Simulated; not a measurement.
# TaF3 (Pm-3m): settings compared

The runs below take TaF3 through density of states, phonons, band structure, with PBEsol, LDA.

All numbers are computed with an electronic-structure code; they aren't measurements. Logs are shortened: lines on timing, memory, paths and dates and some standing lists are left out, and cuts for length are marked.

## Step 1: Starting point

The structure is cubic, space group Pm-3m (No. 221). The conventional cell has a = 3.901 Å, b = 3.901 Å, c = 3.901 Å, α = 90.00°, β = 90.00°, γ = 90.00°. Ta (site symmetry m-3m) is surrounded by 6 F at 1.95 Å. Around F (site symmetry 4/mmm) lie 2 Ta at 1.95 Å.

## Step 2: Density of states, PBEsol

input.yaml reads:

```yaml
crystal:
  lattice:
    - [3.9012, 0.0, 0.0]
    - [0.0, 3.9012, 0.0]
    - [0.0, 0.0, 3.9012]
  atoms:
    - { symbol: Ta, position: [0.0, 0.0, 0.0] }
    - { symbol: F, position: [0.0, 0.0, 0.5] }
    - { symbol: F, position: [0.0, 0.5, 0.0] }
    - { symbol: F, position: [0.5, 0.0, 0.0] }
kpoints:
  mp_grid: { grid: [7, 7, 7] }
scf:
  occupations: { method: fermi_dirac, width: 0.05 }
hamiltonian:
  xc: pbesol
  pseudopotentials: { kind: all_electron, datasets: crystal }
output:
  forces: true
  stress: true
  eigenvalues: true
  dos: { projected: false, de: 0.2, e_range: [-20, 6] }
  elf: true
  volumetric_format: npy
```

Potentials or basis: all-electron PAW datasets made for the crystal.

Started as:

```console
> dft run input.yaml --threads 2 --pin off --max-ram 8192MiB --backend cpu --events-out ev --progress --plain --runs-dir out
```

The program printed:

```text
Warning: RAYON_NUM_THREADS=2 ignored (pool sized by the plan → 2); use --threads N
hamiltonian.pseudopotentials.datasets: crystal makes datasets for this crystal and solves the spheres of its atoms anew in each pass: cutoff 540.0 eV, the density's 2160.0 eV; for an error of 0.50 meV an atom under PBE, 2.0 meV for the cell; an energy difference from a run of another recipe may be off by several times the error for the cell, under r2SCAN by more, where some 0.1 meV an atom stays at smaller errors; F in spheres of 0.831 Å, 7 of its electrons in bands; Ta in spheres of 1.117 Å, 27 of its electrons in bands
band count auto-derived: 30 (N_el = 48.0; filled up to band 24; 29 by the electrons, moments and atoms)
Engine: dft, aarch64-unknown-linux-gnu
Pseudopotentials: kind: all_electron
Pseudopotential: Ta, paw, valence charge 27, recommended cutoff 540 eV (normal), crystal/all_electron/pbesol/scalar/gaussian/Ta, Koelling and Harmon's equation, gaussian nucleus
Pseudopotential: F, paw, valence charge 7, recommended cutoff 540 eV (normal), crystal/all_electron/pbesol/scalar/gaussian/F, Koelling and Harmon's equation, gaussian nucleus
Functional definition: PBEsol
  exchange = pbesol_x
  correlation = pbesol_c
Crystal: 4 atoms, lattice volume = 59.374 Å³
Basis set: ecut = 540 eV, 1743 PW (Γ), exchange–correlation on 60×60×60 points (8 copies of the dense FFT grid, shifted against one another)
Bands: 30, of which v1, the nominal top of the filled ones, is band 24 counted from 1 (23 counted from 0)
Symmetry: 48 space group operations
Space group: Pm-3m (ITA 221), of the structure as read, at distance tolerance 3.9e-5 Å
k-points: 20 of 343
Non-local potential: Ta, projectors of the file, l = 0: 2, l = 1: 2, l = 2: 1, l = 3: 2
Non-local potential: F, projectors of the file, l = 0: 1, l = 1: 2
PAW form: soft (Blöchl's): semilocal exchange-correlation on the pseudo side does not see the compensation charge
PAW one-centre angular grid: Ta, 590 points (default); XC on its mesh's 1755 points in the sphere
PAW one-centre angular grid: F, 110 points (default); XC on its mesh's 1867 points in the sphere
Initial density: superposition of atomic densities (neutral atoms: chi_scale 0, normalization atom)
Initial wavefunctions: pseudopotential atomic-orbital guess
Functional: x = pbesol(κ = 0.804, μ = 0.12345679012345678), c = pbesol(β = 0.046)
iter 1 solved again at ethr=1.24e-2 eV; its pass at ethr=1.00e-1 eV (dr2=5.94e0 eV) is discarded
SCF iter   1: F=—  HF=-432578.236429 eV  |F-HF|=—  |Δ(HF+E_count)|=         —  Δρ=1.11e-1  dr2=5.91e0  ethr=1.24e-2  ⟨swp⟩=2.4  Hψ=2961  notcnv=0
preconditioner: auto → LDOS  [metal: Δε(μ)=0.016 eV  Ē_g=22.654 eV  σ=0.050 eV  W_gap=0.08  n_scr=18 (ndim 8)  ℏωp=32.7 eV  f_vac=0.254  D(μ)=3.94/eV (n_scr^D=32)  β→1.0]
SCF iter   2: F=—  HF=-432576.623861 eV  |F-HF|=—  |Δ(HF+E_count)|=    1.61e0  Δρ=4.73e-2  dr2=6.98e-1  ethr=1.23e-2  ⟨swp⟩=3.9  Hψ=1548  notcnv=0  defer=4
SCF iter   3: F=—  HF=-432576.620903 eV  |F-HF|=—  |Δ(HF+E_count)|=   2.96e-3  Δρ=2.19e-2  dr2=2.26e-1  ethr=1.45e-3  ⟨swp⟩=4.2  Hψ=1682  notcnv=0  defer=7
SCF iter   4: F=—  HF=-432576.602120 eV  |F-HF|=—  |Δ(HF+E_count)|=   1.88e-2  Δρ=1.21e-2  dr2=9.45e-2  ethr=4.71e-4  ⟨swp⟩=3.4  Hψ=1501  notcnv=0  defer=6
iter 5 solved again at ethr=1.29e-5 eV; its pass at ethr=1.97e-4 eV (dr2=6.21e-3 eV) is discarded
SCF iter   5: F=—  HF=-432576.578599 eV  |F-HF|=—  |Δ(HF+E_count)|=   2.35e-2  Δρ=3.09e-3  dr2=6.18e-3  ethr=1.29e-5  ⟨swp⟩=2.2  Hψ=2493  notcnv=0  defer=2
SCF iter   6: F=—  HF=-432576.579529 eV  |F-HF|=—  |Δ(HF+E_count)|=   9.30e-4  Δρ=8.50e-4  dr2=3.16e-4  ethr=1.29e-5  ⟨swp⟩=3.4  Hψ=1270  notcnv=0  defer=2
SCF iter   7: F=—  HF=-432576.580025 eV  |F-HF|=—  |Δ(HF+E_count)|=   4.97e-4  Δρ=1.54e-4  dr2=2.08e-5  ethr=6.57e-7  ⟨swp⟩=3.5  Hψ=1594  notcnv=0  defer=2
SCF iter   8: F=—  HF=-432576.579521 eV  |F-HF|=—  |Δ(HF+E_count)|=   5.04e-4  Δρ=9.43e-5  dr2=6.60e-6  ethr=4.33e-8  ⟨swp⟩=3.6  Hψ=1420  notcnv=0
SCF iter   9: F=—  HF=-432576.579525 eV  |F-HF|=—  |Δ(HF+E_count)|=   4.00e-6  Δρ=4.33e-5  dr2=1.79e-6  ethr=1.38e-8  ⟨swp⟩=3.3  Hψ=1200  notcnv=0
SCF iter  10: F=-432576.579526 eV  HF=-432576.579526 eV  |F-HF|=1.71e-8  |Δ(HF+E_count)|=   3.26e-7  Δρ=6.19e-6  dr2=3.14e-8  ethr=3.74e-9  ⟨swp⟩=3.4  Hψ=1252  notcnv=0
SCF 1 converged in 10 iterations: F = -432576.579523 eV  dr2 = 3.14e-8
  Residual-converged pass: ⟨swp⟩=4.1  Hψ=1614  notcnv=0  max |occ|·‖R‖ = 6.3e-6 eV (tolerance 6.7e-6 eV)  dr2=3.02e-8  dr2_onsite=1.91e-8  max |Δocc| = 4.9e-9
SCF converged after 10 iterations
Free energy (F): -432576.579523 eV
Harris-Foulkes:  -432576.579523 eV  (|F-HF|=1.71e-8)
Internal energy: -432576.546901 eV  (E = F + TS)
E sigma→0 (E₀):  -432576.563212 eV
Entropy (-TS):   -0.032623 eV (-8.156 meV/atom)
Past the cutoff: the bands carry plane waves up to 1.75 times it, of which those up to 1.5 times it add -0.000190 eV an atom, each by itself; the spheres take 0.000232 eV an atom off the energy for waves past 1.75 times it
By the cutoff:   a pressure is off by up to 0.007 GPa (1.2 times the spheres' own share and the shells' term, over an atom's volume, and 0.004 GPa: a bound that held against runs at twice the plane waves)
Past the cutoffs: a stress includes 0.0021 GPa for waves and charges beyond them, in addition to the slope of what the spheres take
In the spheres:  the bands' charges fall short by 1.8e-7 e at most (sound up to 1e-3)
Fermi energy:    11.959899 eV
--- Per-component energies (eV) ---
  E_band       = -447.143003
  E_kinetic    = 1079.756544
  E_local      = -10526.815572  (includes V_loc(G=0)·N_el)
  E_nonlocal   = -1121.064156
  E_hartree    = 4871.316104
  E_xc         = -388.256275
  E_vxc        = -506.715028  (∫ρ·V_xc dr)
  E_paw        = -439665.363423  (= ΣΔE_a)
  E_vpaw       = -17392.681430  (= ΣTr[D̂ρ^β])
  E_ewald      = -5103.881397
  E_smearing   = -0.032623  (= −TS)
  E_closure    = 18277.761274  (closes the sum)
  Σ components = -432576.579523   (vs F -432576.579523, Δ=0.00e0)
  The terms above E_closure are by the made datasets' own strengths, without shells solved beside the bands.
--- Forces (eV/Å), atoms counted from 1 ---
  atom   1  Ta     0.00000000    -0.00000000     0.00000000
  atom   2  F      0.00000000     0.00000000    -0.00000000
  atom   3  F      0.00000000    -0.00000000    -0.00000000
  atom   4  F      0.00000000    -0.00000000     0.00000000
  max |Σ_I F_I| component: 2.72e-29 eV/Å
--- Stress (GPa, compression-positive) ---
       20.515171       0.000000       0.000000
        0.000000      20.515171       0.000000
        0.000000       0.000000      20.515171
  P = ⅓ Tr σ = 20.5152 GPa (205.152 kbar)
--- Band table (eV; the first three rows and the last of 20) ---
  k-point 0: bands = ["-58.1356", "-25.0082", "-25.0082", "-25.0082", "-16.9680", "-16.6536", "-16.6536", "-9.8564", "-9.8564", "-9.8564", "-9.7757", "-9.7757", "-9.7757", "-9.7140", "1.8342", "1.8342", "1.8342", "2.7632", "2.7632", "2.7632", "2.8345", "2.8345", "2.8345", "10.7038", "10.7038", "10.7038", "11.4778", "14.5696"]
  k-point 1: bands = ["-58.1353", "-25.0846", "-25.0071", "-25.0071", "-16.9104", "-16.6523", "-16.4913", "-9.8558", "-9.8558", "-9.8418", "-9.7758", "-9.7747", "-9.7747", "-9.7140", "1.4588", "1.8415", "1.8415", "2.5170", "2.6461", "2.6461", "2.7368", "2.8174", "2.8174", "10.7202", "11.0088", "11.0088", "11.7864", "14.5943"]
  k-point 2: bands = ["-58.1346", "-25.2473", "-25.0045", "-25.0045", "-16.8688", "-16.6494", "-16.0302", "-9.8546", "-9.8546", "-9.8016", "-9.7760", "-9.7725", "-9.7725", "-9.7142", "0.3478", "1.8665", "1.8665", "2.2201", "2.3602", "2.3602", "2.6782", "2.8167", "2.8167", "10.7573", "11.6954", "11.6954", "12.5706", "14.6476"]
  k-point 19: bands = ["-58.1310", "-25.3570", "-25.3566", "-25.3566", "-15.6275", "-15.6105", "-15.6105", "-9.7664", "-9.7664", "-9.7663", "-9.7520", "-9.7514", "-9.7514", "-9.7150", "-0.5475", "-0.5475", "-0.5158", "0.6883", "0.7079", "0.7079", "3.3662", "3.3662", "3.3839", "13.5771", "13.6217", "13.6217", "15.8137", "18.2842"]
```

It took 6.6 s on 2 threads of Arm Neoverse V2, shared host; peak memory 0.61 GiB.

Results:

- Free energy: -432576.5795 eV
- Pressure: 20.5 GPa
- Band gap on the k mesh: none (metal or under the smearing width)

States per cell in windows of 1 eV (zero at the Fermi level; states under -8 eV left out):
| from (eV) | total |
| --- | --- |
| -8.0 | 0.00 |
| -7.0 | 0.00 |
| -6.0 | 0.00 |
| -5.0 | 0.00 |
| -4.0 | 0.00 |
| -3.0 | 0.00 |
| -2.0 | 0.16 |
| -1.0 | 1.76 |
| 0.0 | 3.27 |
| 1.0 | 1.55 |
| 2.0 | 0.87 |
| 3.0 | 2.16 |
| 4.0 | 1.35 |
| 5.0 | 0.84 |

Caveat: the program warned that the printed levels may be off, so bands, gaps and densities of states are rough; so large a pressure means that the cell lies far from this level's equilibrium, or that cutoff or potentials fall short; the density of states is complete only up to the lowest level of the last band computed. The run has no spin-orbit coupling, so splittings on Ta are missing.

## Step 3: Phonons, PBEsol

Edit input.yaml of step 2 so:

```diff
@@ -16,9 +16,6 @@
   xc: pbesol
-  pseudopotentials: { kind: all_electron, datasets: crystal }
-output:
-  forces: true
-  stress: true
-  eigenvalues: true
-  dos: { projected: false, de: 0.2, e_range: [-20, 6] }
-  elf: true
-  volumetric_format: npy
+  pseudopotentials: { kind: all_electron, lapw: { basis_error: 0.002 } }
+output: {}
+phonons:
+  method: fd
+  supercell: [1, 1, 1]
```

Potentials or basis: all-electron LAPW, scalar-relativistic.

Started as:

```console
> dft run input.yaml --threads 2 --pin off --max-ram 8192MiB --backend cpu --events-out ev --progress --plain --runs-dir out
```

The program printed:

```text
Warning: RAYON_NUM_THREADS=2 ignored (pool sized by the plan → 2); use --threads N
LAPW: plane waves up to 11.470 Å⁻¹, error target 2.0e-3 eV per atom; small_component_spin mean_spin; F in spheres of 0.810 Å, 9 of its electrons in bands, Dirac shells []; Ta in spheres of 1.082 Å, 45 of its electrons in bands, Dirac shells [] (how accurate: hamiltonian.pseudopotentials.lapw.basis_error, Limitations)
[... 2 set-up lines as earlier in the session ...]
Pseudopotential: Ta, LAPW, valence charge 45, lapw/all_electron/scalar/gaussian/Ta, Koelling and Harmon's equation, gaussian nucleus
Pseudopotential: F, LAPW, valence charge 9, lapw/all_electron/scalar/gaussian/F, Koelling and Harmon's equation, gaussian nucleus
[... 1 set-up line as earlier in the session ...]
[... 82 lines left out ...]
  k-point 19: bands = ["-645.7474", "-645.7474", "-645.7474", "-524.1938", "-384.8869", "-384.8869", "-384.8869", "-206.7044", "-206.7044", "-206.6438", "-206.6438", "-206.6438", "-58.1306", "-25.3567", "-25.3563", "-25.3563", "-15.6275", "-15.6105", "-15.6105", "-9.7657", "-9.7657", "-9.7656", "-9.7518", "-9.7512", "-9.7512", "-9.7137", "-0.5475", "-0.5475", "-0.5158", "0.6885", "0.7080", "0.7080", "3.3664", "3.3664", "3.3840", "13.5774", "13.6220", "13.6220", "15.8142", "18.2843", "18.9121", "18.9121", "19.4592", "19.4592"]
--- Phonons: 2 displaced members + reference (amplitude 0.01 Å, Σ member SCF iterations 14) ---
  symmetry images taken by strict's conditions (phonons.symmetry_images: auto; settled by no image being taken that strict refuses)
  ASR residual: 7.546e-3 → 0.000e0 eV/Å²; symmetrization residual: 6.546e-3 eV/Å²
  largest component of a force at the reference: 7.6e-29 eV/Å
  ASR residual per site (eV/Å²): 7.55e-3 6.07e-3 6.07e-3 6.07e-3
  Γ frequencies (cm⁻¹): 0.00 0.00 0.00 207.95 207.95 207.95 241.10 241.10 241.10 736.29 736.29 736.29
  density of states and harmonic sums: on the 16×16×16 q-mesh, interpolated from the force constants of a 1×1×1 supercell (no non-analytic term)
  largest difference from the sums on the solved wave vectors: F 4.29e-1 eV, S 6.88e-4 and C_V 2.58e-4 eV/K
  zero-point energy: 0.244636 eV/cell   skipped modes (ω ≤ 0): 3   left out of the sums: 6.10e-5 of the cell's modes: C_V's classical limit lies that fraction below 3 k_B per atom; for a crystal, a wire or a layer, F and S can be off by more, and a phonons.interpolated_qmesh denser along its periods is the remedy for the sampling
```

phdos.tsv:

```text
# omega_inv_cm	omega_thz	g_bin_mean(omega)[modes/inv_cm]
# format = dft-phdos/2
# interpolated_qmesh = 16 16 16
# force_constants_supercell = 1 1 1
# lo_to_splitting: not included (the non-analytic LO-TO correction is not applied to the interpolated dynamical matrix; polar crystals: no LO-TO splitting at GAMMA, and LO and other optical branches, acoustic branches and sound speeds, and with them the density of states and the thermodynamics, can be off between the wave vectors that the force constants were sampled on, most near GAMMA; a larger extent of the force constants narrows that region and is not shown to mend the acoustic slopes)
# g_bin_mean(omega): the modes in a bin one row spacing wide, centred on omega, divided by that spacing. A flat band (one whose frequency is the same at every q-point) is counted whole in the row whose bin holds it (on the edge of two bins, in the lower row). The modes of the run's own cell are the sum of g_bin_mean times the row spacing in inv_cm (a plain sum, not the trapezoid rule); for a one-atom cell on a GAMMA-only q-mesh every row is zero, so that sum is 0, not 3
0.000000	0.000000	1.061378e-7
1.472575	0.044147	2.759582e-6
2.945150	0.088293	1.040150e-5
4.417725	0.132440	2.313804e-5
5.890300	0.176587	4.096918e-5
7.362875	0.220733	6.389495e-5
[... 493 lines left out ...]
734.814955	22.029198	1.774116e-1
736.287530	22.073345	1.557542e-1
```

Run time: 2.6 min. Hardware: 2 threads of Arm Neoverse V2, shared host; peak memory 0.96 GiB.

What came out:

```yaml
Free_energy: -432576.5764 eV
Band_gap_on_the_k_mesh: none (metal or under the smearing width)
Highest_phonon_frequency_at_Γ: 736 cm⁻¹
```

Phonon frequencies in cm⁻¹ (negative: imaginary):
```tsv
q point	frequencies
(0.000, 0.000, 0.000)	0 0 0 208 208 208 241 241 241 736 736 736
```

Caveat: a metal's response needs a denser mesh. Spin-orbit coupling is left out, which matters for the levels of Ta.

## Step 4: Band structure, PBEsol

Edit input.yaml of step 3 so:

```diff
@@ -12,2 +12,11 @@
   mp_grid: { grid: [7, 7, 7] }
+  band_path:
+    path:
+      - [0.0, 0.0, 0.0]
+      - [0.0, 0.5, 0.0]
+      - [0.5, 0.5, 0.0]
+      - [0.0, 0.0, 0.0]
+      - [0.5, 0.5, 0.5]
+      - [0.0, 0.5, 0.0]
+    npoints: 8
 scf:
@@ -17,5 +26,5 @@
   pseudopotentials: { kind: all_electron, lapw: { basis_error: 0.002 } }
-output: {}
-phonons:
-  method: fd
-  supercell: [1, 1, 1]
+output:
+  forces: true
+  stress: true
+  eigenvalues: true
```

Started as:

```console
> dft run input.yaml --threads 2 --pin off --max-ram 8192MiB --backend cpu --events-out ev --progress --plain --runs-dir out
```

Wall time 23 s (2 threads of Arm Neoverse V2, shared host); peak memory 0.45 GiB.

It converged, with:

* Free energy: -432576.5766 eV
* Pressure: 20.5 GPa
* Band gap along the path: none (metal or under the smearing width)

Levels at the corners of the path, in eV from the Fermi level:
```tsv
point	band 34	band 35	band 36	band 37	band 38	band 39
Γ	-9.13	-9.13	-1.26	-1.26	-1.26	-0.48
X	-9.14	-9.14	-1.17	0.38	0.38	2.22
M	-9.58	-8.55	0.49	0.49	1.52	3.29
Γ	-9.13	-9.13	-1.26	-1.26	-1.26	-0.48
R	-8.54	-8.54	1.81	1.81	1.81	3.71
X	-9.14	-9.14	-1.17	0.38	0.38	2.22
```

Caveat: spin-orbit coupling is left out, which moves the levels of the heavy elements.

## Step 5: Band structure, LDA

Edit input.yaml of step 4 so:

```diff
@@ -24,3 +24,3 @@
 hamiltonian:
-  xc: pbesol
+  xc: lda
   pseudopotentials: { kind: all_electron, lapw: { basis_error: 0.002 } }
```

Started as:

```console
> dft run input.yaml --threads 2 --pin off --max-ram 8192MiB --backend cpu --events-out ev --progress --plain --runs-dir out
```

Run time: 21 s. Hardware: 2 threads of Arm Neoverse V2, shared host; peak memory 0.44 GiB.

The run converged. Its results:

* Free energy: -432433.2400 eV
* Pressure: 15.6 GPa
* Band gap along the path: none (metal or under the smearing width)

Levels at the corners of the path, in eV from the Fermi level:
```
point  band 34  band 35  band 36  band 37  band 38  band 39
    Γ    -9.05    -9.05    -1.25    -1.25    -1.25    -0.64
    X    -9.06    -9.06    -1.16     0.39     0.39     2.17
    M    -9.50    -8.45     0.50     0.50     1.51     3.30
    Γ    -9.05    -9.05    -1.25    -1.25    -1.25    -0.64
    R    -8.44    -8.44     1.82     1.82     1.82     3.43
    X    -9.06    -9.06    -1.16     0.39     0.39     2.17
```

Caveat: spin-orbit coupling is left out, which moves the levels of the heavy elements.

## Step 6: The runs side by side

```tsv
task	level	potentials or basis	cutoff (eV)	basis error allowed	gap on the mesh (eV)	pressure (GPa)
density of states	PBEsol	all-electron PAW datasets made for the crystal	540	-	none	20.5
phonons	PBEsol	all-electron LAPW, scalar-relativistic	501	0.002 eV/atom	none	-
band structure	PBEsol	all-electron LAPW, scalar-relativistic	467	0.002 eV/atom	-	20.5
band structure	LDA	all-electron LAPW, scalar-relativistic	467	0.002 eV/atom	-	15.6
```

Alike in all rows: no spin polarisation; cell as given; k mesh 7 × 7 × 7; smearing fermi-dirac 0.05 eV.

Caveats: spin-orbit coupling is left out, which moves the levels of the heavy elements (some runs); the program warned that the printed levels may be off, so bands, gaps and densities of states are rough (some runs); so large a pressure means that the cell lies far from this level's equilibrium, or that cutoff or potentials fall short (some runs); the density of states is complete only up to the lowest level of the last band computed (some runs); a metal's response needs a denser mesh (some runs).

Compare energies only between runs with the same functional and basis.
